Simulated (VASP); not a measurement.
# Ta2C (P-3m1) in VASP: a series of runs, part 2 of 2

VASP 6.6.1.

### Step 3. Relaxation of cell and atoms, r2SCAN

File INCAR:

```
PREC     = Accurate       # precision mode
ENCUT    = 600            # plane-wave cutoff, eV
EDIFF    = 1E-6           # SCF threshold, eV
ISMEAR   = 0              # smearing method
SIGMA    = 0.05           # smearing width, eV
LREAL    = F              # projectors in reciprocal space
LASPH    = T              # aspherical terms in the spheres
NELM     = 100            # most SCF steps
ALGO     = Normal         # electronic algorithm
ISIF     = 3              # what is computed and relaxed
LWAVE    = F              # write WAVECAR
LCHARG   = F              # write CHGCAR
METAGGA  = R2SCAN         # meta-GGA
LMIXTAU  = T            
IBRION   = 2              # ionic algorithm
NSW      = 60             # ionic steps
EDIFFG   = -0.02          # ionic threshold
```

File KPOINTS:

```
Automatic mesh
0
Gamma
  10 10 6
```

File POSCAR:

```
Ta2C
1.0
    3.1059000000      0.0000000000      0.0000000000
   -1.5529500000      2.6897883016      0.0000000000
    0.0000000000      0.0000000000      4.9464000000
Ta C
2 1
Direct
    0.6666666667      0.3333333333      0.7479900000
    0.3333333333      0.6666666667      0.2520100000
    0.0000000000      0.0000000000      0.0000000000
```

Potentials or basis: VASP PAW PBE potentials, release 64 (Ta_pv, C).

Command:

```sh
cat potpaw_PBE.64/Ta_pv/POTCAR potpaw_PBE.64/C/POTCAR > POTCAR
mpirun -np 1 vasp_std > vasp.out
```

OUTCAR:

```text
PREC = Accurate
   ENCUT = 600
   EDIFF = 1E-6
   ISMEAR = 0
   LREAL = F
   LASPH = T
   NELM = 100
   ISIF = 3
   METAGGA = R2SCAN
   IBRION = 2
   NSW = 60
   EDIFFG = -0.02

 ion  position               nearest neighbor table
   1  0.667  0.333  0.748-   3 2.18   3 2.18   3 2.18   2 3.04   2 3.04   2 3.04   2 3.07   2 3.07
                             2 3.07
   2  0.333  0.667  0.252-   3 2.18   3 2.18   3 2.18   1 3.04   1 3.04   1 3.04   1 3.07   1 3.07
                             1 3.07
   3  0.000  0.000  0.000-   1 2.18   2 2.18   2 2.18   1 2.18   1 2.18   2 2.18

  LATTYP: Found a hexagonal cell.
 ALAT       =     3.1059000000
 C/A-ratio  =     1.5925818603

  Lattice vectors:

 A1 = (   3.1059000000,   0.0000000000,   0.0000000000)
 A2 = (  -1.5529500000,   2.6897883016,   0.0000000000)
 A3 = (   0.0000000000,   0.0000000000,   4.9464000000)

Analysis of symmetry for initial positions (statically):
=====================================================================
 Subroutine PRICEL returns:
 Original cell was already a primitive cell.

 Routine SETGRP: Setting up the symmetry group for a
 hexagonal supercell.

 Subroutine GETGRP returns: Found 12 space group operations
 (whereof 12 operations were pure point group operations)
 out of a pool of 24 trial point group operations.

The static configuration has the point symmetry D_3d.

Analysis of symmetry for dynamics (positions and initial velocities):
=====================================================================
 Subroutine PRICEL returns:
 Original cell was already a primitive cell.

 Routine SETGRP: Setting up the symmetry group for a
 hexagonal supercell.

 Subroutine GETGRP returns: Found 12 space group operations
 (whereof 12 operations were pure point group operations)
 out of a pool of 24 trial point group operations.

The dynamic configuration has the point symmetry D_3d.

 Subroutine INISYM returns: Found 12 space group operations
 (whereof 12 operations are pure point group operations),
 and found     1 'primitive' translations

[... 130 lines left out ...]
  energy-cutoff  :      600.00
  volume of cell :       41.32
 maximum number of plane-waves:      1412
 NGX is ok and might be reduce to    28
   NGX = 13   NGY = 13   NGZ = 19

--------------------------------------- Ionic step        1  -------------------------------------------

 number of electron      26.0000001 magnetization

 Free energy of the ion-electron system (eV)
  ---------------------------------------------------
  ext. energy  EPLUGINS =         0.00000000
  ---------------------------------------------------
  free energy    TOTEN  =      -109.15881632 eV

  energy without entropy =     -109.15681402  energy(sigma->0) =     -109.15781517

------------------------ aborting loop because EDIFF is reached ----------------------------------------

  FORCE on cell =-STRESS in cart. coord.  units (eV):
  Direction    XX          YY          ZZ          XY          YZ          ZX
  --------------------------------------------------------------------------------------
  -------------------------------------------------------------------------------------
  Total        0.5533060      0.5533060      0.3175925      0.0000000     -0.0000000      0.0000000
  in kB       21.4526605     21.4526605     12.3136278      0.0000000     -0.0000000      0.0000000
  external PRESSURE =      18.4063163 kB  Pullay stress =       0.0000000 kB
[... 98 lines left out ...]
--------------------------------------- Ionic step        4  -------------------------------------------

 number of electron      26.0000000 magnetization

 Free energy of the ion-electron system (eV)
  ---------------------------------------------------
  ext. energy  EPLUGINS =         0.00000000
  ---------------------------------------------------
  free energy    TOTEN  =      -109.16294261 eV

  energy without entropy =     -109.16108336  energy(sigma->0) =     -109.16201299

 E-fermi :   6.5727     XC(G=0): -13.8432

 val. band max:        6.5633808835   @ k =   0.1000  -0.0000   0.5000
 cond. band min:       6.5882450237   @ k =  -0.1000   0.3000   0.3333
 fundamental gap:      0.0248641402
 Fermi energy:         6.5726906107

 k-point     1 :       0.0000    0.0000    0.0000
  band No.  band energies     occupation
      1     -29.6754      2.00000
      2     -28.9766      2.00000
      3     -28.9766      2.00000
      4     -28.8607      2.00000
      5     -28.8607      2.00000
      6     -28.7688      2.00000
[... 457 lines left out ...]
      4     -29.1544      2.00000
      5     -28.9673      2.00000
      6     -28.9562      2.00000
[... 9 lines left out ...]
     16      10.9074      0.00000
     17      11.6809      0.00000

 [... further k-points ...]

------------------------ aborting loop because EDIFF is reached ----------------------------------------

  FORCE on cell =-STRESS in cart. coord.  units (eV):
  Direction    XX          YY          ZZ          XY          YZ          ZX
  --------------------------------------------------------------------------------------
  -------------------------------------------------------------------------------------
  Total        0.0171831      0.0171831      0.0182608      0.0000000     -0.0000000      0.0000000
  in kB        0.6636269      0.6636269      0.7052468      0.0000000     -0.0000000      0.0000000
  external PRESSURE =       0.6775002 kB  Pullay stress =       0.0000000 kB
[... 18 lines left out ...]
  FREE ENERGIE OF THE ION-ELECTRON SYSTEM (eV)
  ---------------------------------------------------
  free  energy   TOTEN  =      -109.1629426133 eV

  energy  without entropy=     -109.1610833600  energy(sigma->0) =     -109.16201299

 reached required accuracy - stopping structural energy minimisation
```

OSZICAR:

```text
N       E                     dE             d eps       ncg     rms          rms(c)
DAV:   1     0.133151107044E+03    0.13315E+03   -0.17091E+04  2448   0.184E+03
DAV:   2    -0.111254295176E+03   -0.24441E+03   -0.24178E+03  2826   0.454E+02
DAV:   3    -0.119174972391E+03   -0.79207E+01   -0.78365E+01  3349   0.712E+01
[... 48 lines left out ...]
DAV:   4    -0.109162932350E+03   -0.31618E-04   -0.18221E-04  2930   0.127E-01    0.452E-02
DAV:   5    -0.109162906583E+03    0.25767E-04   -0.11718E-04  2849   0.942E-02    0.159E-02
DAV:   6    -0.109162919361E+03   -0.12778E-04   -0.11403E-04  2543   0.101E-01    0.942E-03
DAV:   7    -0.109162942728E+03   -0.23366E-04   -0.14494E-05  2651   0.378E-02    0.439E-03
DAV:   8    -0.109162942613E+03    0.11430E-06   -0.42346E-07  1388   0.622E-03
   4 F= -.10916294E+03 E0= -.10916201E+03  d E =-.105691E-02
```

CONTCAR:

```text
Ta2C
   1.00000000000000
     3.1148318399353747    0.0000000000000000    0.0000000000000000
    -1.5574159199676874    2.6975235018864501   -0.0000000000000000
     0.0000000000000000    0.0000000000000000    4.9372860238265819
  Ta              C
     2     1
Direct
     0.6666666667000030    0.3333333332999970    0.7458514130225276
     0.3333333332999970    0.6666666667000030    0.2541485869774724
     0.0000000000000000    0.0000000000000000    0.0000000000000000

  0.00000000E+00  0.00000000E+00  0.00000000E+00
  0.00000000E+00  0.00000000E+00  0.00000000E+00
  0.00000000E+00  0.00000000E+00  0.00000000E+00
```

Run time: 17 min. Hardware: 1 thread of AMD EPYC 7R43 (Zen 3), shared host; peak memory 0.19 GiB.

Results:

```
Free energy                            : -109.1629 eV
Relaxed volume                         : 13.83 Å³/atom
Relaxed cell                           : a = 3.115 Å, b = 3.115 Å, c = 4.937 Å, α = 90.00°, β = 90.00°, γ = 120.00°
Space group after relaxing (to 0.05 Å) : P-3m1 (No. 164)
Energy gained by relaxing              : 1.4 meV/atom
Ionic steps                            : 4
Pressure after relaxing                : 0.1 GPa
Largest force after relaxing           : 0.020 eV/Å
Band gap on the k mesh                 : none (metal or under the smearing width)
```

Forces in eV/Å, atoms in the order of the input:
```
Ta   0.000  0.000  0.020
Ta   0.000  0.000 -0.020
C    0.000  0.000  0.000
```

Step by step:
```csv
step,energy change (eV),largest force (eV/Å),pressure (GPa),volume (Å³)
1,0.0000,0.2828,1.84,41.32
2,0.0101,0.2467,-5.36,42.28
3,-0.0031,0.1050,-0.59,41.63
4,-0.0041,0.0197,0.07,41.48
```

Final structure:
```yaml
crystal:
  lattice:
    - [3.11483, 0.00000, 0.00000]
    - [-1.55742, 2.69752, 0.00000]
    - [0.00000, 0.00000, 4.93729]
  atoms:
    - { symbol: Ta, position: [0.66667, 0.33333, 0.74585] }
    - { symbol: Ta, position: [0.33333, 0.66667, 0.25415] }
    - { symbol: C, position: [0.00000, 0.00000, 0.00000] }
```

Caveat: the PAW data sets were made with another functional, which shifts forces and pressure a little.

### Step 4. The reference run

An earlier run on the cell as given: functional PBE; potentials or basis VASP PAW PBE potentials, release 64 (Ta_pv, C); cutoff 520 eV; k mesh 10 × 10 × 6; occupations fermi-dirac, width 0.05 eV; no spin polarisation.

* Pressure: 4.4 GPa
* Largest force: 0.235 eV/Å
* Band gap on the k mesh: none (metal or under the smearing width)

### Step 5. Overview

| task | level | potentials or basis | cell | k mesh | cutoff (eV) | smearing | mesh quality | gap on the mesh (eV) | pressure (GPa) | largest force (eV/Å) |
| --- | --- | --- | --- | --- | --- | --- | --- | --- | --- | --- |
| single point | PBE | VASP PAW PBE potentials, release 64 (Ta_sv_GW, C_GW) | as given | 4 × 4 × 2 | 450 | gaussian 0.02 eV | coarse | none | - | 0.41 |
| relaxation of cell and atoms | r2SCAN | VASP PAW PBE potentials, release 64 (Ta_pv, C) | relaxed | 10 × 10 × 6 | 600 | gaussian 0.05 eV | not flagged | none | 0.1 | 0.02 |
| single point | PBE | VASP PAW PBE potentials, release 64 (Ta_pv, C) | as given | 10 × 10 × 6 | 520 | fermi-dirac 0.05 eV | not flagged | none | 4.4 | 0.23 |

Alike in all rows: no spin polarisation.

Caveats: some runs use coarse meshes; the cutoff is under 1.25 times the usual one of these potentials, so pressure, stress and relaxed cells hold a basis-set (Pulay) error (some runs); the PAW data sets were made with another functional, which shifts forces and pressure a little (some runs).

Total energies depend on the potentials used, so only differences within one code and one set of settings carry meaning.
